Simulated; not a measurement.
This script drives the Python package of the program (0.2.0).

The script, `edit.py`:
```python
'''Editing single keys of the input for Zr2Cu.'''

import dft as az

params = {
    'functional': 'pbesol',
    'occupations': 'fermi_dirac',
}

lattice = az.Lattice.of(
    (-1.6102, 1.6102, 5.5916),
    (1.6102, -1.6102, 5.5916),
    (1.6102, 1.6102, -5.5916),
)
sites = [
    ('Zr', (0.34, 0.34, 0.0)),
    ('Zr', (0.66, 0.66, 0.0)),
    ('Cu', (0.0, 0.0, 0.0)),
]
system = az.Crystal(lattice=lattice)
for symbol, position in sites:
    system = system.atom(symbol, position)

calc = (
    system.calculation()
    .functional(params['functional'])
    .occupations(params['occupations'])
    .basis(34 * az.Ry)
    .kpoints(13, center='gamma')
    .pseudopotentials('paw')
    .band_table()
)
typed = calc.input()
rows = []
for value in [2, 6, 12]:
    edited = typed.set(az.key.scf.n_extra_bands, value)
    rep = az.Session.from_dict(edited).plan().execute().report
    rows.append((value, rep['free_energy_ev'], rep['n_iterations'], len(rep['eigenvalues_ev'][0]) if 'eigenvalues_ev' in rep else 0))
print('   extra bands            F eV      iterations    bands listed')
for row in rows:
    print(f'{str(row[0]):>14s}  {row[1]:14.5f}  {row[2]:14d}  {row[3]:14d}')
```

It is started by `python edit.py`. Estimate its wall time and peak memory on 1 thread of Arm Neoverse V1, on a shared host.

It took about 53 s, with a peak of 0.63 GiB, for 3 runs of the engine.

```console
$ python edit.py
   extra bands            F eV      iterations    bands listed
             2    -14846.39470               7              24
             6    -14846.39470               7              28
            12    -14846.39470               7              34
```

Total energies depend on the potentials; only differences at equal settings carry meaning. A total without «per atom» is that of the whole cell that was run. The structure is a deposited one; some such entries were measured under pressure or heat, so a shift against it needn't be the functional's error alone.
